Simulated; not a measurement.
# MgCO3: further runs on the relaxed cell, part 2 of 3

The task, for MgCO3: see whether it has a gap, which orbitals make up the states near it and how charge is shared and see how the gap depends on the functional.

DFT PBE, scalar-relativistic, plane waves, PAW. Steps at another level of theory say so in their titles or inputs.

### Step 5. Level of theory: r2SCAN

The input, input.yaml:

```yaml
crystal:
  lattice:
    - [2.3434706247, 1.353003396, 5.0739449179]
    - [-2.3434706247, 1.353003396, 5.0739449179]
    - [0.0, -2.706006792, 5.0739449179]
  atoms:
    - { symbol: Mg, position: [0.0, 0.0, 0.0] }
    - { symbol: Mg, position: [0.5, 0.5, 0.5] }
    - { symbol: C, position: [0.25, 0.25, 0.25] }
    - { symbol: C, position: [0.75, 0.75, 0.75] }
    - { symbol: O, position: [0.5260306041, 0.9739693959, 0.25] }
    - { symbol: O, position: [0.25, 0.5260306041, 0.9739693959] }
    - { symbol: O, position: [0.9739693959, 0.25, 0.5260306041] }
    - { symbol: O, position: [0.4739693959, 0.0260306041, 0.75] }
    - { symbol: O, position: [0.75, 0.4739693959, 0.0260306041] }
    - { symbol: O, position: [0.0260306041, 0.75, 0.4739693959] }
basis:
  ecutwfc: 500
kpoints:
  mp_grid: { grid: [6, 6, 6] }
  band_path:
    path:
      - [[0.0, 0.0, 0.0], [0.5, 0.5, 0.5], [0.78592933, 0.21407067, 0.5]]
      - [[0.5, -0.21407067, 0.21407067], [0.5, 0.0, 0.0], [0.0, 0.0, 0.0], [0.35703533, -0.35703533, 0.0]]
      - [[0.64296467, 0.0, 0.35703533], [0.5, 0.0, 0.5], [0.0, 0.0, 0.0]]
    npoints: 14
hamiltonian:
  xc: r2scan
scf:
  occupations: { method: gaussian, width: 0.02 }
  n_extra_bands: 25
output:
  forces: true
  stress: true
  eigenvalues: true
  populations: true
  dos: { projected: true, de: 0.02, nscf_kmesh: { grid: [9, 9, 9] } }
  bader: true
  write_density: true
  write_potential: true
  elf: true
  volumetric_format: npy
```

On the command line:

```console
$ dft run input.yaml --threads 2 --pin off --max-ram 5120MiB --backend cpu --events-out ev --progress --plain --runs-dir out
```

Output:

```text
Warning: RAYON_NUM_THREADS=2 ignored (pool sized by the plan → 2); use --threads N
scf.n_extra_bands = 25 over 32 filled bands (N_el = 64.0): the run solves 57 bands
Engine: dft, aarch64-unknown-linux-gnu
Pseudopotentials: kind: paw
Pseudopotential: Mg, paw, valence charge 10, recommended cutoff 500 eV (meta_gga), Mg.paw
Pseudopotential: C, paw, valence charge 4, recommended cutoff 500 eV (meta_gga), C.paw
Pseudopotential: O, paw, valence charge 6, recommended cutoff 500 eV (meta_gga), O.paw
Functional definition: r2SCAN
  parameter k0 = 0.174
  parameter k1 = 0.065
  parameter a1 = 4.9479
  exchange = r2scan_x(k0 = k0, k1 = k1, a1 = a1)
  correlation = r2scan_c
Crystal: 10 atoms, lattice volume = 96.528 Å³
Basis set: ecut = 500 eV, 2443 PW (Γ), exchange–correlation on 180×180×180 points (64 copies of the dense FFT grid, shifted against one another)
Bands: 57, of which v1, the nominal top of the filled ones, is band 32 counted from 1 (31 counted from 0)
Symmetry: 12 space group operations
Space group: R-3c (ITA 167), of the structure as read, at distance tolerance 4.6e-5 Å
k-points: 32 of 216
Non-local potential: Mg, projectors of the file, l = 0: 3, l = 1: 2, l = 2: 1
Non-local potential: C, projectors of the file, l = 0: 2, l = 1: 2, l = 2: 1
Non-local potential: O, projectors of the file, l = 0: 2, l = 1: 2, l = 2: 1
PAW form: soft (Blöchl's): semilocal exchange-correlation on the pseudo side does not see the compensation charge
PAW frozen core: Mg, regenerated for the run's functional (the file was generated under x = pbe(κ = 0.804, μ = 0.2195149727645171), c = pbe(β = 0.06672455060314922))
PAW frozen core: C, regenerated for the run's functional (the file was generated under x = pbe(κ = 0.804, μ = 0.2195149727645171), c = pbe(β = 0.06672455060314922))
PAW frozen core: O, regenerated for the run's functional (the file was generated under x = pbe(κ = 0.804, μ = 0.2195149727645171), c = pbe(β = 0.06672455060314922))
PAW one-centre angular grid: Mg, 302 points (default); XC on 224 Gauss nodes
PAW one-centre angular grid: C, 302 points (default); XC on 239 of its mesh's 2573 points in the sphere
PAW one-centre angular grid: O, 302 points (default); XC on 160 Gauss nodes
Initial density: superposition of atomic densities (neutral atoms: chi_scale 0, normalization atom), corrected by the library's trained network
Initial wavefunctions: pseudopotential atomic-orbital guess
Functional: x = r2scan, c = r2scan; τ floored in thin density (d = 2e-4 eV/Å³)
SCF iter   1: F=—  HF=-7773.927144 eV  |F-HF|=—  |Δ(HF+E_count)|=         —  Δρ=1.15e-2  dr2=9.54e-2  dr2_τ=9.71e-1  ethr=1.77e-3  ⟨swp⟩=6.0  Hψ=8519  notcnv=0  defer=142
preconditioner: auto → Resta (q_TF=auto, 2.548 Å⁻¹)  ε∞=2.3  [insulator: Δε(μ)=5.854 eV  Ē_g=22.996 eV  σ=0.020 eV  W_gap=1.00  n_scr=22 (ndim 8)  ℏωp=26.2 eV  f_vac=0.007  D(μ)=0.00/eV (n_scr^D=0)  ε∞_Penn≈2.3]
SCF iter   2: F=—  HF=-7774.099329 eV  |F-HF|=—  |Δ(HF+E_count)|=   1.72e-1  Δρ=5.02e-3  dr2=8.18e-3  dr2_τ=3.44e-3  ethr=1.49e-4  ⟨swp⟩=2.1  Hψ=3083  notcnv=0  defer=599
SCF iter   3: F=—  HF=-7774.098142 eV  |F-HF|=—  |Δ(HF+E_count)|=   1.19e-3  Δρ=1.67e-3  dr2=1.28e-3  dr2_τ=1.46e-4  ethr=1.28e-5  ⟨swp⟩=2.6  Hψ=2225  notcnv=0  defer=599
SCF iter   4: F=—  HF=-7774.097951 eV  |F-HF|=—  |Δ(HF+E_count)|=   1.91e-4  Δρ=3.30e-4  dr2=5.16e-5  dr2_τ=1.22e-5  ethr=2.00e-6  ⟨swp⟩=2.7  Hψ=2137  notcnv=0  defer=599
SCF iter   5: F=—  HF=-7774.097874 eV  |F-HF|=—  |Δ(HF+E_count)|=   7.73e-5  Δρ=5.29e-5  dr2=2.10e-6  dr2_τ=3.29e-7  ethr=8.06e-8  ⟨swp⟩=2.6  Hψ=2383  notcnv=0  defer=599
SCF iter   6: F=-7774.097874 eV  HF=-7774.097874 eV  |F-HF|=7.61e-9  |Δ(HF+E_count)|=   4.79e-7  Δρ=1.13e-5  dr2=9.03e-8  dr2_τ=1.12e-8  ethr=1.56e-10  ⟨swp⟩=16.0  Hψ=15224  notcnv=0
SCF 1 converged in 6 iterations: F = -7774.097874 eV  dr2 = 9.03e-8
NSCF: frozen V_eff on 101 k-points
NSCF: frozen V_eff on 85 k-points
SCF converged after 6 iterations
Free energy (F): -7774.097874 eV
Harris-Foulkes:  -7774.097874 eV  (|F-HF|=7.61e-9)
Internal energy: -7774.097874 eV  (E = F + TS)
E sigma→0 (E₀):  -7774.097874 eV
Fermi energy:    7.483038 eV
--- Per-component energies (eV) ---
  E_band       = -873.635389
  E_kinetic    = 1395.495420
  E_local      = -5404.551213  (includes V_loc(G=0)·N_el)
  E_nonlocal   = 529.131219
  E_hartree    = 1860.842107
  E_xc         = -587.573385
  E_vxc        = -844.207752  (∫ρ·V_xc dr)
  E_paw        = -1757.339515  (= ΣΔE_a)
  E_vpaw       = -326.382039  (= ΣTr[D̂ρ^β])
  E_aug_tail   = 0.006191  (compensation charges beyond the density's cutoff)
  E_vtau       = 55.170506  (kinetic-family band-sum trace: ∫τ·v_τ [+ j·A + Jᵃ·Aᵃ] dr)
  E_ewald      = -3809.815089
  E_core_change = -0.293609  (= ΣΔE_core)
  E_smearing   = -0.000000  (= −TS)
  E_closure    = -0.000000  (closes the sum)
  Σ components = -7774.097874   (vs F -7774.097874, Δ=0.00e0)
--- Forces (eV/Å), atoms counted from 1 ---
  atom   1  Mg     0.00000000    -0.00000000     0.00000000
  atom   2  Mg     0.00000000     0.00000000     0.00000000
  atom   3  C     -0.00000000    -0.00000000     0.00000000
  atom   4  C      0.00000000     0.00000000     0.00000000
  atom   5  O     -0.40436612    -0.00000000    -0.00000000
  atom   6  O      0.20218306    -0.35019134    -0.00000000
  atom   7  O      0.20218306     0.35019134     0.00000000
  atom   8  O      0.40436612    -0.00000000     0.00000000
  atom   9  O     -0.20218306     0.35019134     0.00000000
  atom  10  O     -0.20218306    -0.35019134    -0.00000000
  max |Σ_I F_I| component: 5.55e-17 eV/Å
--- Stress (GPa, compression-positive) ---
       -6.576657      -0.000000      -0.000000
       -0.000000      -6.576657       0.000000
       -0.000000       0.000000      -3.606167
  P = ⅓ Tr σ = -5.5865 GPa (-55.865 kbar)
--- Band table (eV; the first three rows and the last of 32) ---
  k-point 0: bands = ["-70.8421", "-70.8418", "-35.9625", "-35.9625", "-35.9592", "-35.9592", "-35.9302", "-35.9237", "-18.2955", "-17.8015", "-14.7785", "-14.7785", "-14.6186", "-14.6186", "-4.0097", "-3.8981", "-2.2633", "-1.8448", "-1.8448", "-1.4936", "-1.4936", "0.1751", "2.8030", "2.8030", "2.8326", "2.8326", "3.0465", "3.2286", "3.2286", "3.7651", "4.1853", "4.1853", "10.6602", "11.1619", "11.3630", "15.9303", "17.9356", "17.9356", "17.9779", "18.1840", "18.5704", "18.5704", "18.6908", "18.6908", "19.0887", "19.5649", "20.1334", "20.1334", "20.7430", "21.5642", "22.6215", "22.6215", "22.8517", "22.8517", "24.2221", "24.8865", "26.1707"]
  k-point 1: bands = ["-70.8421", "-70.8418", "-35.9623", "-35.9623", "-35.9595", "-35.9595", "-35.9298", "-35.9241", "-18.2368", "-17.8071", "-14.8132", "-14.7816", "-14.6807", "-14.6468", "-3.8693", "-3.7769", "-2.1402", "-1.8585", "-1.7289", "-1.5604", "-1.3919", "0.0524", "2.4378", "2.4794", "2.9255", "2.9358", "2.9674", "3.0900", "3.3687", "3.9598", "3.9953", "4.1477", "10.7153", "11.1595", "11.8670", "16.2839", "17.1010", "17.1339", "17.3085", "18.2646", "18.2772", "18.5090", "18.6137", "19.0319", "19.7709", "19.8596", "20.2293", "20.7991", "21.1430", "22.0396", "22.5018", "22.6974", "22.8487", "22.9890", "24.1696", "25.5948", "26.2528"]
  k-point 2: bands = ["-70.8420", "-70.8419", "-35.9619", "-35.9617", "-35.9603", "-35.9601", "-35.9285", "-35.9253", "-18.0918", "-17.8413", "-14.8818", "-14.8132", "-14.7795", "-14.7076", "-3.5688", "-3.5155", "-2.0035", "-1.6927", "-1.5774", "-1.4682", "-1.2115", "-0.3318", "1.8660", "1.9995", "2.4768", "2.6906", "3.0674", "3.0960", "3.6033", "3.6683", "4.2844", "4.3742", "10.8928", "11.1425", "12.9965", "15.7306", "16.2472", "16.3503", "17.0536", "17.7931", "18.0196", "18.0893", "19.1878", "19.6884", "20.0580", "20.1396", "20.9287", "21.3047", "21.5593", "22.1186", "22.7301", "22.7849", "23.4281", "23.7430", "24.7498", "25.9901", "26.5664"]
  k-point 31: bands = ["-70.8420", "-70.8420", "-35.9608", "-35.9608", "-35.9608", "-35.9608", "-35.9270", "-35.9270", "-18.0551", "-18.0551", "-14.7001", "-14.7001", "-14.7001", "-14.7001", "-4.0860", "-4.0860", "-1.6383", "-1.6383", "-1.6383", "-1.6383", "-0.9052", "-0.9052", "2.7771", "2.7771", "2.7771", "2.7771", "3.3791", "3.3791", "3.6656", "3.6656", "3.6656", "3.6656", "10.4610", "10.4610", "13.7420", "13.7420", "17.7784", "17.7784", "17.7784", "17.7784", "17.8730", "17.8730", "19.7625", "19.7625", "20.4730", "20.4730", "20.4730", "20.4730", "20.9920", "20.9920", "22.4284", "22.4284", "22.4284", "22.4284", "25.0129", "25.0129", "29.0779"]
--- Löwdin populations: 10 sites ---
  site symbol       q [e]
     0     Mg      8.3720
     1     Mg      8.3720
     2      C      3.2377
     3      C      3.2377
     4      O      6.7076
     5      O      6.7076
     6      O      6.7076
     7      O      6.7076
     8      O      6.7076
     9      O      6.7076
  spilling = 0.008360 (of n_electrons = 64.000000)
--- Bader charges: 10 sites ---
  site symbol  charge [e]  shift [e]
     0     Mg      1.7842     0.0039
     1     Mg      1.7842     0.0039
     2      C      2.3555     0.0110
     3      C      2.3555     0.0110
     4      O     -1.3799     0.0023
     5      O     -1.3799     0.0023
     6      O     -1.3799     0.0023
     7      O     -1.3799     0.0023
     8      O     -1.3799     0.0023
     9      O     -1.3799     0.0023
  estimated error of the sums over rays = 3.8e-4 e
```

Run time: 67 s. Hardware: 2 threads of Arm Neoverse V2, shared host; peak memory 0.89 GiB.

Site by site:

```tsv
atom	Löwdin electrons	Bader charge (e)	Bader volume (Å³)
Mg1	8.37	+1.78	4.9
Mg2	8.37	+1.78	4.9
C3	3.24	+2.36	3.0
C4	3.24	+2.36	3.0
O5	6.71	-1.38	13.5
O6	6.71	-1.38	13.5
O7	6.71	-1.38	13.5
O8	6.71	-1.38	13.5
O9	6.71	-1.38	13.5
O10	6.71	-1.38	13.5
```

The Löwdin counts miss 0.53 of the 64 electrons, which the atomic orbitals do not span, so they are no charges.

From bands.tsv, the levels nearest the gap at the path's corners, in eV from the valence-band top:

| point | band 29 | band 30 | band 31 | band 32 | band 33 | band 34 | band 35 | band 36 |
| --- | --- | --- | --- | --- | --- | --- | --- | --- |
| Γ | -1.40 | -0.86 | -0.44 | -0.44 | 6.03 | 6.54 | 6.74 | 11.30 |
| T | -0.96 | -0.96 | -0.96 | -0.96 | 5.84 | 5.84 | 9.12 | 9.12 |
| H2 | -0.98 | -0.98 | -0.05 | -0.05 | 6.58 | 6.58 | 10.08 | 10.08 |
| H0 | -0.98 | -0.98 | -0.05 | -0.05 | 6.58 | 6.58 | 10.08 | 10.08 |
| L | -1.07 | -1.07 | -0.10 | -0.10 | 6.44 | 6.44 | 9.70 | 9.70 |
| Γ | -1.40 | -0.86 | -0.44 | -0.44 | 6.03 | 6.54 | 6.74 | 11.30 |
| S0 | -1.11 | -0.89 | -0.03 | -0.01 | 6.57 | 6.62 | 9.86 | 10.16 |
| S2 | -1.11 | -0.89 | -0.03 | -0.01 | 6.57 | 6.62 | 9.86 | 10.16 |
| F | -1.21 | -0.75 | -0.18 | -0.10 | 6.42 | 6.77 | 9.41 | 10.79 |
| Γ | -1.40 | -0.86 | -0.44 | -0.44 | 6.03 | 6.54 | 6.74 | 11.30 |

Highest filled and lowest empty level along the path:

```
distance (1/Å)  highest filled (eV)  lowest empty (eV)
          0.00                -0.44               6.03
          0.18                -0.49               5.87
          0.35                -0.64               5.73
          0.53                -0.85               5.76
          0.73                -0.91               5.87
          0.95                -0.67               6.11
          1.17                -0.30               6.41
          1.39                -0.05               6.58
          1.51                -0.01               6.58
          1.67                -0.04               6.53
          1.84                -0.09               6.46
          2.02                -0.10               6.41
          2.25                -0.27               6.25
          2.47                -0.48               6.10
          2.70                -0.44               6.04
          2.97                -0.48               6.08
          3.24                -0.28               6.25
          3.51                -0.02               6.46
          3.72                -0.01               6.57
          3.83                -0.04               6.51
          3.94                -0.07               6.46
          4.05                -0.10               6.42
          4.23                -0.14               6.38
          4.48                -0.38               6.18
          4.73                -0.55               6.03
          4.98                -0.44               6.03
```

Counts of states by energy window (eV from the valence-band top), total and by projection:

| from | to | total | Mg 3s | C 2p | O 2s | O 2p |
| --- | --- | --- | --- | --- | --- | --- |
| -6 | -5 | 3.54 | 0.02 | 0.94 | 0.25 | 2.29 |
| -5 | -4 | 0.61 | 0.00 | 0.23 | 0.01 | 0.37 |
| -4 | -3 | 0.01 | 0.00 | 0.00 | 0.00 | 0.01 |
| -3 | -2 | 6.83 | 0.15 | 0.06 | 0.09 | 6.43 |
| -2 | -1 | 7.24 | 0.02 | 0.03 | 0.03 | 7.06 |
| -1 | 0 | 5.88 | 0.02 | 0.03 | 0.01 | 5.76 |
| 0 | 1 | 0.05 | 0.00 | 0.00 | 0.00 | 0.05 |
| 1 | 2 | 0.00 | 0.00 | 0.00 | 0.00 | 0.00 |
| 2 | 3 | 0.00 | 0.00 | 0.00 | 0.00 | 0.00 |
| 3 | 4 | 0.00 | 0.00 | 0.00 | 0.00 | 0.00 |
| 4 | 5 | 0.00 | 0.00 | 0.00 | 0.00 | 0.00 |
| 5 | 6 | 0.20 | 0.02 | 0.10 | 0.00 | 0.06 |
| 6 | 7 | 3.81 | 0.13 | 2.07 | 0.02 | 1.37 |
| 7 | 8 | 0.25 | 0.13 | 0.01 | 0.06 | 0.02 |
| 8 | 9 | 0.63 | 0.30 | 0.02 | 0.12 | 0.06 |
| 9 | 10 | 1.22 | 0.39 | 0.05 | 0.14 | 0.11 |

A further 40 or so states lie below the table's range.

Axes a, b and c in the maps are those of this run's conventional cell (a, b, c = 4.687, 4.687, 15.222 Å).

Density in a lattice plane of the grid's cell (edges 4.69 and 15.22 Å, at 0.000 of the third edge), which holds Mg and C and O.

Ten even steps from ' ' (0.03 e/Å³) to '@' (31.52 e/Å³):
```
                
      ..        
                
                
          ..::  
                
                
      ..        
                
@@              
                
          ..    
                
                
    ::..        
                
                
          ..    
                
@@              
```
Columns run along the first of these edges and rows up along the second, over one cell in 8 and 20 even steps from the bottom left corner. Atoms in the plane (fractional): Mg at (0.00, 0.00), Mg at (0.00, 0.50), C at (0.00, 0.25), C at (0.00, 0.75), O at (0.28, 0.25), O at (0.72, 0.75).

ELF in the same plane.

Ten even steps from ' ' (0.01) to '@' (0.87):
```
..  @@@@%%      
  ==@@%%@@      
    --**::      
++::    ..%%%%**
  ==    ==@@::@@
++::    ..%%%%**
    --**::      
  ==@@%%@@      
..  @@@@%%      
..==  ..  ..  ==
..      %%@@@@  
        @@%%@@==
        ::**--  
++**%%%%..    ::
  @@::@@==    ==
++**%%%%..    ::
        ::**--  
        @@%%@@==
..      %%@@@@  
::==  ..  ..  ==
```
Columns run along the first of these edges and rows up along the second, over one cell in 8 and 20 even steps from the bottom left corner. Atoms in the plane (fractional): Mg at (0.00, 0.00), Mg at (0.00, 0.50), C at (0.00, 0.25), C at (0.00, 0.75), O at (0.28, 0.25), O at (0.72, 0.75).

Both are smooth fields of the valence electrons: close to the nuclei they are not physical.

The highest ELF values outside the cores: 0.89 beside O, off the lines to its neighbours, 0.6 Å from O; 0.89 in the shell around O, 0.6 Å from O; 0.87 on the C–O line, 0.6 Å from C.

### Step 6. Variant: n_extra_bands 8, chi_scale 0.1, accuracy low

Edit input.yaml of step 5 so:

```diff
@@ -20,8 +20,2 @@
   mp_grid: { grid: [6, 6, 6] }
-  band_path:
-    path:
-      - [[0.0, 0.0, 0.0], [0.5, 0.5, 0.5], [0.78592933, 0.21407067, 0.5]]
-      - [[0.5, -0.21407067, 0.21407067], [0.5, 0.0, 0.0], [0.0, 0.0, 0.0], [0.35703533, -0.35703533, 0.0]]
-      - [[0.64296467, 0.0, 0.35703533], [0.5, 0.0, 0.5], [0.0, 0.0, 0.0]]
-    npoints: 14
 hamiltonian:
@@ -30,13 +24,8 @@
   occupations: { method: gaussian, width: 0.02 }
-  n_extra_bands: 25
+  n_extra_bands: 8
+  initial_density: { chi_scale: 0.1 }
 output:
   forces: true
+  eigenvalues: true
   stress: true
-  eigenvalues: true
-  populations: true
-  dos: { projected: true, de: 0.02, nscf_kmesh: { grid: [9, 9, 9] } }
-  bader: true
-  write_density: true
-  write_potential: true
-  elf: true
-  volumetric_format: npy
+accuracy: low
```

On the command line:

```console
$ dft run input.yaml --threads 2 --pin off --max-ram 5120MiB --backend cpu --events-out ev --progress --plain --runs-dir out
```

Output, shortened:

```text
settings of this run that can trade accuracy for cost: accuracy: low. Do not mix this run's numbers with those of runs without the same settings; the input reference describes each key
Warning: RAYON_NUM_THREADS=2 ignored (pool sized by the plan → 2); use --threads N
scf.n_extra_bands = 8 over 32 filled bands (N_el = 64.0): the run solves 40 bands
[...]
Pseudopotentials: kind: paw
Pseudopotential: Mg, paw, valence charge 10, recommended cutoff 500 eV (meta_gga), Mg.paw
[...]
  atom   8  O      0.40452809     0.00000000     0.00000000
[...]
--- Stress (GPa, compression-positive) ---
       -6.577965      -0.000000      -0.000000
       -0.000000      -6.577965       0.000000
       -0.000000       0.000000      -3.606483
  P = ⅓ Tr σ = -5.5875 GPa (-55.875 kbar)
--- Band table (eV; the first three rows and the last of 32) ---
[...]
settings of this run that can trade accuracy for cost: accuracy: low. Do not mix this run's numbers with those of runs without the same settings; the input reference describes each key
```

Run time: 7.1 s. Hardware: 2 threads of Arm Neoverse V2, shared host; peak memory 0.59 GiB.

```tsv
run	ending	energy change	pressure (GPa)	gap (eV)	force (eV/Å)	cycles	time
step 5	converged	0	-5.6	5.72	0.40	6	67 s
variant	converged	0.0 meV/atom	-5.6	5.72	0.40	8	7.1 s
```

Changing the band count, start and accuracy level hardly moves the energy: 0.0 meV/atom.

[end of part 2 of 3]
